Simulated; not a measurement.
## MoP2 (Cmc2_1) under several functionals

Plane-wave DFT with scalar-relativistic PAW potentials. The same structure was relaxed (cell and atoms, symmetry kept) in separate runs at each level. Whether it is the stable form of this composition wasn't checked. No spin polarisation.

| level | cutoff (eV) | k mesh | V (Å³/atom) | a (Å) | b (Å) | c (Å) |
| --- | --- | --- | --- | --- | --- | --- |
| LDA | 420 | 12×12×8 | 14.167 | 3.109 | 11.086 | 4.932 |
| PBEsol | 420 | 12×12×8 | 14.364 | 3.124 | 11.139 | 4.953 |
| PBE | 420 | 12×12×8 | 14.808 | 3.161 | 11.225 | 5.007 |

Where does PBE+D3(BJ) (420 eV, k mesh 12×12×8) fall?

V (Å³/atom) 14.289, a (Å) 3.119, b (Å) 11.125, c (Å) 4.942. Its volume is between those of LDA and PBEsol. The usual order of volumes, LDA < PBEsol < PBE, holds here (14.167, 14.364, 14.808 Å³/atom). As a rule LDA overbinds; PBEsol, built on the gradient expansion of slowly varying densities, lies between LDA and PBE; PBE's stronger gradient term for exchange weakens bonds. Adding D3 to PBE changes the volume by -3.5 %; the term is attractive, so it pulls cells in. In metals the pairwise form ignores screening by the conduction electrons and often pulls in too far.

Time and hardware: 4 timed runs behind this (inputs of 6 atoms) took 2.3 to 2.9 min of wall time each, on 1 to 2 threads of Arm Neoverse V2 or Intel Xeon 6975P-C (Granite Rapids). Of these: LDA cell relaxation, 2.3 min on 2 threads; PBEsol cell relaxation, 2.9 min on one thread. This isn't a like-for-like benchmark. The hosts were shared with other jobs. The program was a development build.
